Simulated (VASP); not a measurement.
Wanted: the native input for a VASP 6.6.1 run.

- Task: single point
- Functional: PBE
- Potentials or basis: VASP PAW PBE potentials, release 64 (W_sv, C)
- Cutoff: 520 eV
- k mesh: 15 × 15 × 10
- Occupations: gaussian, width 0.1 eV
- Spin: no spin polarisation
- Dipole correction: no
- Further INCAR settings: ALGO = Fast; EDIFF = 1e-07; NBANDS = 23

The structure of W2C lies in POSCAR:

```
W2C
1.0
    3.0618438128      0.0000000000      0.0000000000
   -1.5309219064      2.6516345244      0.0000000000
    0.0000000000      0.0000000000      4.6771223982
W C
2 1
Direct
    0.3333333333      0.6666666667      0.2534866005
    0.6666666667      0.3333333333      0.7465133995
    0.0000000000      0.0000000000      0.0000000000
```

The cell isn't the ideal one: Ta -> W on all its sites, cell and atoms relaxed.

These files were run (other wordings do the same):

INCAR

```
ALGO     = Fast           # electronic algorithm
EDIFF    = 1E-7           # SCF threshold, eV
ENCUT    = 520            # plane-wave cutoff, eV
GGA      = PE             # functional
ISIF     = 2              # what is computed and relaxed
ISMEAR   = 0              # smearing method
LASPH    = T              # aspherical terms in the spheres
LCHARG   = F              # write CHGCAR
LREAL    = F              # projectors in reciprocal space
LWAVE    = F              # write WAVECAR
NBANDS   = 23             # bands
NELM     = 100            # most SCF steps
PREC     = Accurate       # precision mode
SIGMA    = 0.1            # smearing width, eV
```

KPOINTS

```
k-points
0
Gamma
  15 15 10
```

Potentials or basis: VASP PAW PBE potentials, release 64 (W_sv, C).

Launch:

```console
$ cat potpaw_PBE.64/W_sv/POTCAR potpaw_PBE.64/C/POTCAR > POTCAR
$ mpirun -np 1 vasp_std > vasp.out
```

It gave:

```json
{
 "Pressure": "0.8 GPa",
 "Largest force": "0.054 eV/Å",
 "Band gap on the k mesh": "none (metal or under the smearing width)"
}
```

It took 2.1 min on 1 thread of Intel(R) Xeon(R) 6975P-C (Granite Rapids), on a shared host, peak memory 0.28 GiB.
